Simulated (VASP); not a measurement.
Set up this calculation in VASP 6.6.1, as the native input.

| Quantity | Value |
| --- | --- |
| Task | relaxation of cell and atoms |
| Functional | PBE |
| Potentials or basis | VASP PAW PBE potentials, release 64 (Eu, S) |
| Cutoff | 600 eV |
| k mesh | 8 × 8 × 8 |
| Occupations | fermi-dirac, width 0.05 eV |
| Spin | collinear spin, ferromagnetic start |
| Starting moments | [7.0, 0.0] μB |
| Further INCAR settings | ALGO = Normal; EDIFF = 1e-06; IBRION = 2; EDIFFG = -0.005; NSW = 40; ISIF = 3 |

The structure of EuS lies in POSCAR:

```
EuS
1.0
    0.0000000000      2.9785000000      2.9785000000
    2.9785000000      0.0000000000      2.9785000000
    2.9785000000      2.9785000000      0.0000000000
Eu S
1 1
Direct
    0.0000000000      0.0000000000      0.0000000000
    0.5000000000      0.5000000000      0.5000000000
```

One way to write it, as run:

INCAR

```
SYSTEM = EuS
ALGO = Normal
EDIFF = 1E-6
EDIFFG = -0.005
ENCUT = 600
GGA = PE
IBRION = 2
ISIF = 3
ISMEAR = -1
ISPIN = 2
LASPH = .True.
LCHARG = .False.
LMAXMIX = 6
LORBIT = 11
LREAL = .False.
LWAVE = .False.
MAGMOM = 7 0
NELM = 100
NSW = 40
PREC = Accurate
SIGMA = 0.05
```

KPOINTS

```
k-points
0
Gamma
  8 8 8
  0 0 0
```

Potentials or basis: VASP PAW PBE potentials, release 64 (Eu, S).

Run with:

```bash
$ cat potpaw_PBE.64/Eu/POTCAR potpaw_PBE.64/S/POTCAR > POTCAR
$ mpirun -np 1 vasp_std > vasp.out
```

It gave:

```json
{
  "Relaxed volume": "24.87 Å³/atom",
  "Relaxed cell": "a = 4.128 Å, b = 4.128 Å, c = 4.128 Å, α = 60.00°, β = 60.00°, γ = 60.00°",
  "Space group after relaxing (to 0.05 Å)": "Fm-3m (No. 225)",
  "Energy gained by relaxing": "13.7 meV/atom",
  "Ionic steps": "10",
  "Pressure after relaxing": "0.0 GPa",
  "Band gap on the k mesh": "none (metal or under the smearing width)",
  "Net moment": "6.96 μB per cell",
  "Site moments": "Eu +6.57; S -0.07 μB",
  "Valence electrons inside the program's atomic spheres": "Eu 14.76; S 3.77"
}
```

Caveat: spin-orbit coupling is left out, which moves the levels of the heavy elements; a cell with one magnetic atom can't hold antiferromagnetic order, which such compounds often take; without U or exact exchange the f levels are misplaced, which can close gaps and shift moments and volumes.

It took 8.6 min on 1 thread of AMD EPYC 9R14 (Zen 4), with other jobs on the host, peak memory 0.26 GiB.
